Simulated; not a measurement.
**SiC: rattled cells**

Aim: for SiC, compute energies and forces of randomly disturbed cells.

Program: an electronic-structure code. Level of theory: DFT r2SCAN, scalar-relativistic, plane waves, PAW. These are calculated values, not measurements.

1 further run of the same task is left out (set aside as unsound or not needed). Runs told in other sessions of the task aren't counted.

## 1. The starting structure

Symmetry: P6_3mc, No. 186, hexagonal system. Conventional cell: a = 3.078 Å, b = 3.078 Å, c = 10.077 Å, α = 90.00°, β = 90.00°, γ = 120.00°. Si (site symmetry 3m) has 4 C at 1.89 Å in its first shell of neighbours. Si (site symmetry 3m) has 4 C at 1.88 to 1.89 Å in its first shell of neighbours. C (site symmetry 3m) has 4 Si at 1.88 to 1.89 Å in its first shell of neighbours. Around C (site symmetry 3m) lie 4 Si at 1.89 Å.

As a file:

```
CELL_PARAMETERS angstrom
3.07756 0.00000 0.00000
-1.53878 2.66524 0.00000
0.00000 0.00000 10.07677
ATOMIC_POSITIONS crystal
Si 0.66667 0.33333 0.93784
Si 0.33333 0.66667 0.43784
Si 0.00000 0.00000 0.68789
Si 0.00000 0.00000 0.18789
C 0.66667 0.33333 0.74980
C 0.33333 0.66667 0.24980
C 0.00000 0.00000 0.50046
C 0.00000 0.00000 0.00046
```

It goes back to an entry of the Materials Project.

This cell was relaxed beforehand with the same method: volume 10.33 Å³/atom, gap on the mesh 2.60 eV.

## 2. The reference cell

The reference gives a free energy of -3565.3359 eV, pressure 0.00 GPa, largest force 0.000 eV/Å and gap on the mesh 2.60 eV. It was computed beforehand with the settings of the runs below.

## 3. The scan: rattled cells

All atoms are moved at random with no net shift, in some cells together with a random strain.

## 4. At rms move = 0.167 Å

input.yaml

```yaml
crystal:
  lattice:
    - [3.1193770018, -0.0244719958, -0.0154447484]
    - [-1.5808818709, 2.6917953333, 0.0272356659]
    - [-0.0505703213, 0.0737759448, 10.0531666409]
  atoms:
    - { symbol: Si, position: [0.5975743272, 0.2960297382, 0.9271442939] }
    - { symbol: Si, position: [0.3321933653, 0.6874329483, 0.4485044162] }
    - { symbol: Si, position: [0.067352818, 0.0713561948, 0.695410396] }
    - { symbol: Si, position: [-0.0359737322, 0.0037975235, 0.1818286688] }
    - { symbol: C, position: [0.6374939968, 0.3040551444, 0.758503806] }
    - { symbol: C, position: [0.3258113938, 0.6682560172, 0.2575209685] }
    - { symbol: C, position: [0.0500925385, 0.012012674, 0.4919818097] }
    - { symbol: C, position: [0.0254552926, -0.0429402404, -0.0088963591] }
basis:
  ecutwfc: 500
kpoints:
  mp_grid: { grid: [12, 12, 4] }
hamiltonian:
  xc: r2scan
scf:
  occupations: { method: gaussian, width: 0.05 }
output:
  forces: true
  stress: true
  eigenvalues: true
  write_density: true
  write_potential: true
  elf: true
  volumetric_format: npy
```

On the command line:

```console
$ dft run input.yaml --threads 2 --pin off --max-ram 5120MiB --backend cpu --events-out ev --progress --plain --runs-dir out
```

## 5. rms move = 0.162 Å

input.yaml

```yaml
crystal:
  lattice:
    - [3.1314776438, -0.0201032603, -0.0013939438]
    - [-1.583148756, 2.6286043031, -0.0415117789]
    - [-0.0045641525, -0.1595830428, 9.9586272121]
  atoms:
    - { symbol: Si, position: [0.6624552994, 0.3929162017, 0.9388893] }
    - { symbol: Si, position: [0.3240295109, 0.6772781496, 0.4520347422] }
    - { symbol: Si, position: [0.0510678938, 0.0021591225, 0.6799418791] }
    - { symbol: Si, position: [-0.0089858496, -0.0670783453, 0.1834743986] }
    - { symbol: C, position: [0.6553901025, 0.3507604692, 0.7555354813] }
    - { symbol: C, position: [0.2879287738, 0.6637079595, 0.2443317092] }
    - { symbol: C, position: [0.0383282403, 0.0346392659, 0.506539562] }
    - { symbol: C, position: [-0.0102139711, -0.0543828231, -0.0087490724] }
basis:
  ecutwfc: 500
kpoints:
  mp_grid: { grid: [12, 12, 4] }
hamiltonian:
  xc: r2scan
scf:
  occupations: { method: gaussian, width: 0.05 }
output:
  forces: true
  stress: true
  eigenvalues: true
```

(Steps that only read results are left out.)

What does the calculation give?

**Answer**, as computed:

```
      quantity                                     value
costliest cell  496.9 meV/atom at an rms move of 0.162 Å
```

**Reading.** The cost runs from 398.8 to 496.9 meV/atom. Energy over the square of the rms move lies between 14.3 and 19.0 eV/Å² per atom; a harmonic solid under isotropic random moves would keep it roughly constant, while strain and close contacts change it. The gap on the mesh stays between 0.77 and 2.60 eV.

**Sources of the measured values.**

The hexagonal space group P6₃mc covers several stackings of SiC, so each value below belongs to the polytype named.

For 6H at 292 K, polarised infrared reflectance puts the E1(TO) mode at 797.5 cm⁻¹ and the LO mode for E ⊥ c at a wavelength of 10.26 µm [2]. The TO value is a one-oscillator fit to a gray crystal, with reflectance scaled to a 97% maximum; the colour is linked to impurities that should not affect the main band [2].

For E ∥ c, A1(TO) is fitted at 787.8 cm⁻¹; its position is hard to constrain but clearly below that for E ⊥ c [2]. The corresponding A1(LO) is 966.9 cm⁻¹ with one oscillator and 968.9 cm⁻¹ with four [2]. Compiled 6H dielectric constants along c are 10.03 (static) and 6.70 (high-frequency) [3]. Their ratio, about 1.5, matches the squared LO/TO frequency ratio; this is a consistency check rather than independent support, since static constants of SiC are commonly derived from phonon frequencies by this very relation.

The four-oscillator fit adds weak features at 836.0 (broad), 883.7 and 888.5 cm⁻¹; the source suggests that impurities are connected with the strength of the folded modes [2]. A synthetic moissanite gem shows a further weak mode at 970.0 cm⁻¹ for E ⊥ c, which the source finds consistent with zone folding [2].

Hard X-ray photoemission from n-type 4H wafers, through about 10 nm of annealed SiO₂ on the Si face, gives C 1s at 282.7 eV, alike for four annealing atmospheres [6]. For the N₂-annealed sample, Si 1s lies at 1840.5 ± 0.1 eV, and Si 2s at 151.8 and 151.9 ± 0.1 eV with 6 and 4 keV photons [6]. These energies depend on the Fermi level, so splittings compare better with theory than absolute positions.

Compiled 6H bond lengths are 1.886 Å (three bonds) and 1.894 Å (along the stacking axis) [7]. Compiled cyclotron-resonance masses for 6H are 0.66 ± 0.02 (perpendicular) and 1.85 ± 0.03 m₀ (parallel) for holes, and 0.48 ± 0.02 m₀ for electrons (perpendicular) [8].

The compiled 6H indirect gap, 3.02 eV, is labelled room temperature [4] but matches the known low-temperature excitonic gap. Zero-point motion and exciton binding both place such an edge below a static quasiparticle gap.

Raman lines of a natural 6H grain from siliceous breccia include A1(LO) at 963.0 ± 0.3 cm⁻¹, below both infrared results, and E2(TO) at 762.0 and 783.0 ± 0.3 cm⁻¹ [1]. The E2 lines are unusual, lying some 5 cm⁻¹ below their customary positions.

Several compiled values are doubtful. The 4H c axis of 10.053 Å [3] is roughly 0.3% short. The 6H expansion along a, 4.3 × 10⁻⁶ /K [5], is too high for room temperature, where about 3 × 10⁻⁶ /K is usual. The 4H exciton binding energy of 35 meV [9] compares with a usual 20 meV. The 6H "optical phonon energy" of 0.104 eV [10] falls between the zone-centre TO and LO energies and represents neither.

Sources

[1] "Insight into the structural, elastic and electronic properties of a new orthorhombic 6O-SiC polytype" (2020, doi:10.1038/s41598-020-64415-4)
[2] "Optical properties of silicon carbide for astrophysical applications I. New laboratory infrared reflectance spectra and optical constants" (2008, arXiv:0803.1210)
[3] a printed reference work, on basic parameters of silicon carbide polytypes
[4] a printed reference work, on semiconductor band gaps, excitons and lattice parameters
[5] a printed reference work, on material properties of III-nitride semiconductors and SiC
[6] "Effects of nitridation on SiC/SiO$_2$ structures studied by hard X-ray photoelectron spectroscopy" (2019, arXiv:1912.06592)
[7] a printed reference work, on structural, mechanical and thermal properties of silicon carbide polytypes
[8] a printed reference work, on effective masses and transport in group IV semiconductors
[9] a printed reference work, on zinc oxide ultraviolet photodetectors and wide-gap semiconductors
[10] a printed reference work, on MESFET devices and semiconductor material properties

Wall times with 8 atoms in the input, where recorded: r2SCAN cell relaxation, 15 s on 2 threads of AMD EPYC 9R45 (Zen 5); r2SCAN single point (3 runs), 11 to 70 s each on 2 threads of Intel Xeon Platinum 8375C (Ice Lake). Each time covers all that its run computed. The hosts were shared, so the times are rough. The program was a development build.
